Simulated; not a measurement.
Crystal: Sc2CCl2.

```
Sc Cl C
1.0
     3.44393    0.00000    0.00000
    -1.72196    2.98253    0.00000
     0.00000    0.00000   10.07122
Sc Cl C
2 2 1
Cartesian
  0.0000 1.9884 3.8055
  1.7220 0.9942 6.2657
  0.0000 1.9884 7.9311
  1.7220 0.9942 2.1401
  0.0000 0.0000 5.0356
```

The cell comes from a database or a generator and needn't be the stable form of this composition.

```yaml
Program: an electronic-structure code
Task: single point
Functional: PBE
Potentials_or_basis: built-in PAW
Cutoff: "420 eV (not typed: the program's choice for these potentials)"
k_mesh: 9 × 9 × 3
Occupations: fermi-dirac, width 0.05 eV
Spin: no spin polarisation
```

On this cell: pressure 0.2 GPa; largest force 0.050 eV/Å; band gap on the k mesh 0.92 eV, indirect (least direct gap 1.21 eV).

The same run follows on a disturbed copy (atoms moved at random, drawn with an rms of 0.05 Å):

```xyz
5
Lattice="3.4439 0.0000 0.0000 -1.7220 2.9825 0.0000 0.0000 0.0000 10.0712" Properties=species:S:1:pos:R:3 pbc="T T T"
Sc    0.0377    1.9863    3.8276
Sc    1.7288    0.9670    6.2826
Cl    0.0530    1.9593    7.9013
Cl    1.6708    1.0026    2.1566
C    -0.0424   -0.0128    5.0231
```

**Question.** What does the disturbed cell give?

**Answer.** The energy moves by +8.0 meV/atom; pressure 1.0 GPa; largest force 0.534 eV/Å; band gap on the k mesh 0.89 eV, indirect (least direct gap 1.21 eV).

Forces in eV/Å, atoms in the order of the input:
```
Sc  -0.372 -0.050 -0.225
Sc   0.085  0.054 -0.498
Cl  -0.197  0.028  0.388
Cl   0.154 -0.055 -0.083
C    0.330  0.022  0.419
```

Stress tensor (GPa, compression positive):
```
 0.70 -0.30 -0.71
-0.30  0.68  0.57
-0.71  0.57  1.50
```

Caveats: odd divisions of the mesh miss points on the zone boundary, where band edges often lie, so the gap on the mesh can be too wide; this functional lacks dispersion, which binds the layers, so the pressure and a relaxed spacing across them are unreliable (some runs).

A k mesh can miss the band edges.

Timing: of two timed runs behind this (PBE single point; inputs of 5 atoms), the shorter needed 2.9 s of wall time and the longer 12 s, on 2 threads of Arm Neoverse V2. Launch command: `dft run input.yaml --threads 2 --pin off --max-ram 5120MiB --backend cpu --events-out ev --progress --plain --runs-dir out`. The hosts were shared with other jobs. The program was a development build.
